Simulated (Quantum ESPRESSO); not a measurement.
Mg2Ge:

```
Ge Mg
1.0
     0.00000    3.18900    3.18900
     3.18900    0.00000    3.18900
     3.18900    3.18900    0.00000
Ge Mg
1 2
Direct
  0.00000 0.00000 0.00000
  0.75000 0.75000 0.75000
  0.25000 0.25000 0.25000
```

Base run:

```yaml
Program: Quantum ESPRESSO 7.5
Functional: AM05
Potentials_or_basis: GBRV 1.5 PBE
Cutoff: 612 eV
Density_cutoff: 4898 eV
k_mesh: 4 × 4 × 4, shifted
Occupations: fermi-dirac, width 0.05 eV
Spin: no spin polarisation
```

Its results: pressure -0.4 GPa; electronic dielectric tensor (diagonal) 19.29.

Question: The run is repeated on the same cell with these changes: functional from AM05 to BLYP. What comes out?

Answer: Pressure 2.1 GPa; electronic dielectric tensor (diagonal) 17.98.

BLYP binds less tightly than AM05, so the same cell stands under more pressure.

Caveats: the potentials were made for another functional, which shifts forces and pressure.

Two timed runs behind this (inputs of 3 atoms) needed 3.7 min of wall time each, on one thread of AMD EPYC 7R43 (Zen 3). The hosts were shared, so the times are rough.
